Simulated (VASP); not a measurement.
# Te2Pd (P-3m1) in VASP: further runs, part 2 of 2

VASP 6.6.1. The steps go on from the part before.

## 3. Relaxation of cell and atoms, PBEsol+D3(BJ)

This run uses another cell than the first one, of 23.00 Å³/atom, 0.954 times its volume.

Input file INCAR:

```
SYSTEM = Te2Pd
PREC     = Accurate       ! precision mode
ENCUT    = 520            ! plane-wave cutoff, eV
EDIFF    = 1E-7           ! SCF threshold, eV
ISMEAR   = 0              ! smearing method
SIGMA    = 1.0            ! smearing width, eV
LREAL    = .False.        ! projectors in reciprocal space
LASPH    = .True.         ! aspherical terms in the spheres
NELM     = 100            ! most SCF steps
ALGO     = Normal         ! electronic algorithm
ISIF     = 3              ! what is computed and relaxed
LWAVE    = .False.        ! write WAVECAR
LCHARG   = .False.        ! write CHGCAR
GGA      = PS             ! functional
IVDW     = 12             ! dispersion correction
IBRION   = 2              ! ionic algorithm
NSW      = 80             ! ionic steps
EDIFFG   = -0.002         ! ionic threshold
```

Input file KPOINTS:

```
Automatic mesh
0
Gamma
  9 9 6
  0 0 0
```

Input file POSCAR:

```
Te2Pd                                   
1.0
    3.9871179753     -0.0000000000     -0.0000000000
   -1.9935589876      3.4529454522      0.0000000000
    0.0000000000      0.0000000000      5.0122011775
  Te              Pd            
     2     1
Direct
     0.3333333300000021    0.6666666699999979    0.2745441033102117
     0.6666666699999979    0.3333333300000021    0.7254558966897882
     0.0000000000000000    0.0000000000000000    0.0000000000000000
```

Potentials or basis: VASP PAW PBE potentials, release 64 (Te, Pd).

Launch:

```
$ cat potpaw_PBE.64/Te/POTCAR potpaw_PBE.64/Pd/POTCAR > POTCAR
$ mpirun -np 1 vasp_std > vasp.out
```

Run time: 58 s. Hardware: 1 thread of AMD EPYC 7R13 (Zen 3), shared host; peak memory 0.2 GiB.

The run converged. Its results:

```yaml
Free_energy: -16.0389 eV
Pressure_after_relaxing: 0.0 GPa
Band_gap_on_the_k_mesh: none (metal or under the smearing width)
Dispersion_energy_per_atom: -0.528 eV
```

Final structure:
```
Te Pd
1.0
     3.98712    0.00000    0.00000
    -1.99356    3.45295    0.00000
     0.00000    0.00000    5.01220
Te Pd
2 1
Cartesian
  0.0000 2.3020 1.3761
  1.9936 1.1510 3.6361
  0.0000 0.0000 0.0000
```

Levels at points of the mesh, in eV from the Fermi level:
| k point | band 8 | band 9 | band 10 | band 11 | band 12 | band 13 | band 14 | band 15 |
| --- | --- | --- | --- | --- | --- | --- | --- | --- |
| (0.00, 0.00, 0.00) | -2.39 | 0.05 | 0.05 | 0.58 | 0.58 | 1.98 | 3.11 | 5.45 |
| (0.00, 0.00, 0.50) | -1.94 | -1.04 | -1.04 | -0.72 | 2.13 | 2.13 | 4.74 | 5.52 |

Caveat: the relaxation stopped at its first step, so nothing moved; the PAW data sets were made with another functional, which shifts forces and pressure a little; pairwise dispersion overbinds metals, which lowers pressure and volume. Spin-orbit coupling is left out, which matters for the levels of Te.

## 4. Relaxation of shape and atoms at fixed volume, PBEsol+D3(BJ)

This run uses another cell than the first one, of 23.00 Å³/atom, 0.954 times its volume.

INCAR: that of step 3 with these lines changed.

```diff
@@ -10,3 +10,3 @@
 ALGO     = Normal         ! electronic algorithm
-ISIF     = 3              ! what is computed and relaxed
+ISIF     = 4              ! what is computed and relaxed
 LWAVE    = .False.        ! write WAVECAR
```

KPOINTS is that of step 3.

Input file POSCAR:

```
Te2Pd                                   
1.0
    3.9871179753      0.0000000000      0.0000000000
   -1.9935589876      3.4529454522      0.0000000000
    0.0000000000      0.0000000000      5.0122011775
  Te              Pd            
     2     1
Direct
     0.3333333300000021    0.6666666699999979    0.2745441033102125
     0.6666666699999979    0.3333333300000021    0.7254558966897875
     0.0000000000000000    0.0000000000000000    0.0000000000000000
```

Launch:

```
$ cat potpaw_PBE.64/Te/POTCAR potpaw_PBE.64/Pd/POTCAR > POTCAR
$ mpirun -np 1 vasp_std > vasp.out
```

Run time: 57 s. Hardware: 1 thread of AMD EPYC 7R13 (Zen 3), shared host; peak memory 0.2 GiB.

Results (log left out):

* Free energy: -16.0389 eV
* Pressure after relaxing: 0.0 GPa
* Band gap on the k mesh: none (metal or under the smearing width)
* Dispersion energy per atom: -0.528 eV

Final structure:
```xyz
3
Lattice="3.9871 0.0000 0.0000 -1.9936 3.4529 0.0000 0.0000 0.0000 5.0122" Properties=species:S:1:pos:R:3 pbc="T T T"
Te    0.0000    2.3020    1.3761
Te    1.9936    1.1510    3.6361
Pd    0.0000    0.0000    0.0000
```

Levels at points of the mesh, in eV from the Fermi level:
```csv
k point,band 7,band 8,band 9,band 10,band 11,band 12,band 13,band 14,band 15
"(0.00, 0.00, 0.00)",-3.43,-2.39,0.05,0.05,0.58,0.58,1.98,3.11,5.45
"(0.00, 0.00, 0.50)",-3.47,-1.94,-1.04,-1.04,-0.72,2.13,2.13,4.74,5.52
```

Caveat: the relaxation stopped at its first step, so nothing moved; the PAW data sets were made with another functional, which shifts forces and pressure a little; pairwise dispersion overbinds metals, which lowers pressure and volume. The run has no spin-orbit coupling, so splittings on Te are missing.

## 5. Relaxation of shape and atoms at fixed volume, PBEsol+D3(BJ) (a relaxed cell with its volume scaled by 0.97)

INCAR is that of step 4.

KPOINTS is that of step 4.

Input file POSCAR:

```
Te2Pd                                   
1.0
    3.9468413027      0.0000000000      0.0000000000
   -1.9734206513      3.4180648305      0.0000000000
    0.0000000000      0.0000000000      4.9615694211
  Te              Pd            
     2     1
Direct
     0.3333333300000021    0.6666666699999979    0.2745441033102125
     0.6666666699999979    0.3333333300000021    0.7254558966897875
     0.0000000000000000    0.0000000000000000    0.0000000000000000
```

Launch:

```
$ cat potpaw_PBE.64/Te/POTCAR potpaw_PBE.64/Pd/POTCAR > POTCAR
$ mpirun -np 1 vasp_std > vasp.out
```

Wall time 1.8 min (1 thread of AMD EPYC 7R13 (Zen 3), shared host); peak memory 0.21 GiB.

It converged, with:

- Free energy: -16.0212 eV
- Energy gained by relaxing: 1.1 meV/atom
- Ionic steps: 3
- Pressure after relaxing: 2.8 GPa
- Band gap on the k mesh: none (metal or under the smearing width)
- Dispersion energy per atom: -0.545 eV

Step by step:
| step | energy change (eV) | largest force (eV/Å) | pressure (GPa) | volume (Å³) |
| --- | --- | --- | --- | --- |
| 1 | 0.0000 | 0.1915 | 3.33 | 66.93 |
| 2 | -0.0029 | 0.0757 | 3.00 | 66.93 |
| 3 | -0.0034 | 0.0006 | 2.80 | 66.93 |

Final structure:
```
Te Pd
1.0
     3.95490    0.00000    0.00000
    -1.97745    3.42504    0.00000
     0.00000    0.00000    4.94138
Te Pd
2 1
Cartesian
  0.0000 2.2834 1.3719
  1.9774 1.1417 3.5695
  -1.9774 3.4250 0.0000
```

Levels at points of the mesh, in eV from the Fermi level:
| k point | band 9 | band 10 | band 11 | band 12 | band 13 | band 14 |
| --- | --- | --- | --- | --- | --- | --- |
| (0.00, 0.00, 0.00) | 0.05 | 0.05 | 0.50 | 0.50 | 1.95 | 3.16 |
| (0.00, 0.00, 0.50) | -1.14 | -1.14 | -0.67 | 2.21 | 2.21 | 4.75 |

Caveat: the PAW data sets were made with another functional, which shifts forces and pressure a little; pairwise dispersion overbinds metals, which lowers pressure and volume. The run has no spin-orbit coupling, so splittings on Te are missing.

## 6. Relaxation of shape and atoms at fixed volume, PBEsol+D3(BJ) (a relaxed cell with its volume scaled by 1.03)

INCAR is that of step 5.

KPOINTS is that of step 5.

Input file POSCAR:

```
Te2Pd                                   
1.0
    4.0265969584      0.0000000000      0.0000000000
   -2.0132984792      3.4871352545      0.0000000000
    0.0000000000      0.0000000000      5.0618301593
  Te              Pd            
     2     1
Direct
     0.3333333300000021    0.6666666699999979    0.2745441033102125
     0.6666666699999979    0.3333333300000021    0.7254558966897875
     0.0000000000000000    0.0000000000000000    0.0000000000000000
```

Potentials or basis: VASP PAW PBE potentials, release 64 (Te, Pd).

Launch:

```
$ cat potpaw_PBE.64/Te/POTCAR potpaw_PBE.64/Pd/POTCAR > POTCAR
$ mpirun -np 1 vasp_std > vasp.out
```

It took 2.1 min on 1 thread of AMD EPYC 7R13 (Zen 3), shared host; peak memory 0.21 GiB.

The run converged. Its results:

```
Free energy                : -16.0241 eV
Energy gained by relaxing  : 1.1 meV/atom
Ionic steps                : 4
Pressure after relaxing    : -2.3 GPa
Band gap on the k mesh     : none (metal or under the smearing width)
Dispersion energy per atom : -0.512 eV
```

The path:
```csv
step,energy change (eV),largest force (eV/Å),pressure (GPa),volume (Å³)
1,0.0000,0.1655,-2.77,71.07
2,-0.0024,0.0906,-2.54,71.07
3,-0.0034,0.0132,-2.29,71.07
4,-0.0034,0.0006,-2.26,71.07
```

Final structure:
```cif
data_structure
_symmetry_space_group_name_H-M 'P 1'
_symmetry_Int_Tables_number 1
_cell_length_a 4.0174
_cell_length_b 4.0174
_cell_length_c 5.0850
_cell_angle_alpha 90.000
_cell_angle_beta 90.000
_cell_angle_gamma 120.000
_cell_volume 71.07
loop_
_atom_site_label
_atom_site_type_symbol
_atom_site_fract_x
_atom_site_fract_y
_atom_site_fract_z
_atom_site_occupancy
Te1 Te 0.33333 0.66667 0.27106 1
Te2 Te 0.66667 0.33333 0.72894 1
Pd1 Pd 0.00000 0.00000 0.00000 1
```

Levels at points of the mesh, in eV from the Fermi level:
```csv
k point,band 9,band 10,band 11,band 12,band 13,band 14
"(0.00, 0.00, 0.00)",0.04,0.04,0.65,0.65,1.98,3.10
"(0.00, 0.00, 0.50)",-0.94,-0.94,-0.77,2.06,2.06,4.71
```

Caveat: the PAW data sets were made with another functional, which shifts forces and pressure a little; pairwise dispersion overbinds metals, which lowers pressure and volume. Spin-orbit coupling is left out, which matters for the levels of Te.

## 7. The runs side by side

| task | cell | gap on the mesh (eV) | pressure (GPa) |
| --- | --- | --- | --- |
| relaxation of cell and atoms | relaxed | none | 0.0 |
| relaxation of shape and atoms at fixed volume | relaxed at fixed volume | none | 0.0 |
| relaxation of shape and atoms at fixed volume | relaxed at fixed volume from: a relaxed cell with its volume scaled by 0.97 | none | 2.8 |
| relaxation of shape and atoms at fixed volume | relaxed at fixed volume from: a relaxed cell with its volume scaled by 1.03 | none | -2.3 |

Alike in all rows: level PBEsol+D3(BJ); potentials or basis VASP PAW PBE potentials, release 64 (Te, Pd); no spin polarisation; k mesh 9 × 9 × 6; cutoff (eV) 520; smearing gaussian 1 eV.

Caveats: the PAW data sets were made with another functional, which shifts forces and pressure a little; pairwise dispersion overbinds metals, which lowers pressure and volume; the relaxation stopped at its first step, so nothing moved (some runs).

Absolute energies hang on the potentials; compare differences alone.
